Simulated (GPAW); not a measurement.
The system is MnRh.

```
Rh Mn
1.0
     3.04400    0.00000    0.00000
     0.00000    3.04400    0.00000
     0.00000    0.00000    3.04400
Rh Mn
1 1
Direct
  0.50000 0.50000 0.50000
  0.00000 0.00000 0.00000
```

Base run:

```yaml
Program: GPAW 26.7.0
Functional: PBEsol
Potentials_or_basis: PAW data sets generated in the run's folder for this functional
Cutoff: 600 eV
Basis: pw
k_mesh: 9 × 9 × 9
Occupations: fermi-dirac, width 0.05 eV
Spin: collinear spin, ferromagnetic start
Starting_moments: "[0.6, 4.0] μB"
Hubbard_terms: Mn d U = 3 eV
```

Its results: pressure 3.3 GPa; net moment 4.30 μB per cell; site moments Rh +0.08; Mn +4.04 μB.

Question: After a change of settings the same cell gave: pressure -5.4 GPa; net moment 4.10 μB per cell; site moments Rh +0.32; Mn +3.62 μB. Which change was it?
A. hubbard terms from Mn d U = 3 eV to Mn d U = 8 eV
B. hubbard terms from Mn d U = 3 eV to Mn d U = 1 eV
C. spin from collinear spin, ferromagnetic start to collinear spin, ferromagnetic start, spin-orbit coupling; hubbard terms from Mn d U = 3 eV to none
D. hubbard terms from Mn d U = 3 eV to none

Answer: B.

Caveats: the U is typed as a test and isn't derived for this compound.

Wall-clock times with 2 atoms in the input: PBEsol+U band structure (6 runs), 73 to 96 s each on one thread of Intel Xeon Platinum 8488C (Sapphire Rapids); PBEsol band structure (2 runs), 93 to 99 s each on one thread of Intel Xeon Platinum 8259CL (Skylake/Cascade Lake). Each time covers all that its run computed. The hosts were shared with other jobs.
